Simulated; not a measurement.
## MgSe: pressure against volume, fitted

```
CELL_PARAMETERS angstrom
4.22147 0.00000 0.00000
-2.11073 3.65590 0.00000
0.00000 0.00000 6.81672
ATOMIC_POSITIONS crystal
Mg 0.66667 0.33333 0.49831
Mg 0.33333 0.66667 0.99831
Se 0.66667 0.33333 0.87669
Se 0.33333 0.66667 0.37669
```

Atom numbers follow the list: Mg1, Mg2, Se3, Se4.

The cell is the one relaxed in the Materials Project (mp-1018040), not relaxed further here; entries there can be hypothetical.

The calculation used an electronic-structure code, DFT, PBE, all-electron LAPW, scalar-relativistic.

Numerical set-up: a Γ-centred 7×7×4 k mesh, Fermi–Dirac smearing of 0.01 eV, basis error target 0.5 meV/atom, no spin polarisation.

The cell is scaled evenly. Fractional coordinates are held (clamped ions).

```
V (Å³/atom)  P (GPa)
     24.723     4.59
     25.249     3.32
     25.775     2.17
     26.038     1.64
     26.301     1.13
     26.564     0.65
     26.827     0.19
     27.879    -1.44
```

**Question.** Fit a third-order Birch–Murnaghan curve to the pressures.

**Answer.** P = (3B0/2)(y^(7/2) − y^(5/2))[1 + (3/4)(B0′ − 4)(y − 1)] with y = (V0/V)^(2/3) fits within 0.01 GPa for V0 = 26.939 Å³/atom, B0 = 45.0 GPa and B0′ = 4.02.

**Question.** Predict the pressure at the withheld volume, 27.353 Å³/atom.

**Answer.** There y = 0.9899, so the fit gives -0.66 GPa; the run gave -0.66 GPa.

Cost: 9 timed runs behind this (inputs of 4 atoms) took 35 to 73 s of wall time each (median 46 s), on one thread of various Arm Neoverse and Intel Xeon processors. Launch command of the longest: `dft run input.yaml --threads 1 --pin off --max-ram 4096MiB --backend cpu --events-out ev --progress --plain --runs-dir out`. The hosts were shared with other jobs. The program was a development build.
